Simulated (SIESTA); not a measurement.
CuI under changes of volume

One of the cells (28.515 Å³/atom); the others are scaled copies at fixed shape and fractional positions:

```
I Cu
1.0
     4.31000    0.00000    0.00000
    -2.15500    3.73257    0.00000
     0.00000    0.00000    7.09000
I Cu
2 2
Cartesian
  2.1550 1.2442 6.2747
  0.0000 2.4884 2.7296
  2.1550 1.2442 3.5450
  0.0000 2.4884 0.0000
```

Measurements of this composition are mostly on another form, of space group No. 216.

| Quantity | Value |
| --- | --- |
| Program | SIESTA 5.4.2 |
| Functional | PBEsol |
| Potentials or basis | PseudoDojo 0.4 standard (PBEsol files) |
| Basis | DZP (energy shift 0.003 Ry; two zetas on semicore shells) |
| Grid cutoff | 800 Ry |
| Energy shift | 0.003 Ry |
| k mesh | 7 × 7 × 4 |
| Occupations | fermi-dirac, width 0.05 eV |
| Spin | no spin polarisation |

```tsv
volume (Å³/atom)	energy over the lowest point (meV/atom)	pressure (GPa)	gap on the mesh (eV)	largest force (eV/Å)
26.804	0.00	0.2	1.77	0.274
27.374	1.08	-0.8	1.69	0.244
27.945	5.40	-1.6	1.61	0.217
28.515	12.59	-2.4	1.54	0.193
29.085	?	?	?	?
29.655	34.25	-3.6	1.40	0.146
30.226	48.05	-4.1	1.33	0.126
```

Q: What does the run at 29.085 Å³/atom give?

A: Energy over the lowest point 22.27 meV/atom; pressure -3.0 GPa; gap on the mesh 1.46 eV; largest force 0.168 eV/Å.

Worked out: A Birch-Murnaghan fit of order 3 (a polynomial in V^(-2/3)) to the other rows has its minimum at 26.92 Å³/atom with B0 = V·E''(V) = 48 GPa and B' = 5.3 at fixed shape and positions, which overstates the stiffness. It gives 22.33 meV/atom at 29.085 Å³/atom, against the run's 22.27, and -dE/dV = -3.1 GPa, against -3.0. A straight line through the other rows of the gap, of slope -3.64 eV per unit of ln V (its deformation potential), gives 1.47 eV, against the run's 1.46.

Energies are extrapolated to zero smearing.

Caveats: short orbitals over semicore shells can move pressures by several GPa; spin-orbit coupling is left out, which moves the levels of the heavy elements; an odd mesh through Γ misses points on the zone boundary, where band edges often lie; the basis of atomic orbitals isn't converged, which shifts pressures, moduli and gaps.

Cost: 7 timed runs behind this (PBEsol single point; inputs of 4 atoms) needed 37 to 50 s of wall time each (median 44 s), on one thread of Intel Xeon Platinum 8488C (Sapphire Rapids). Launch command of the longest: `siesta CuI.fdf > CuI.out 2>&1`. The hosts were shared with other jobs, which can slow a run.
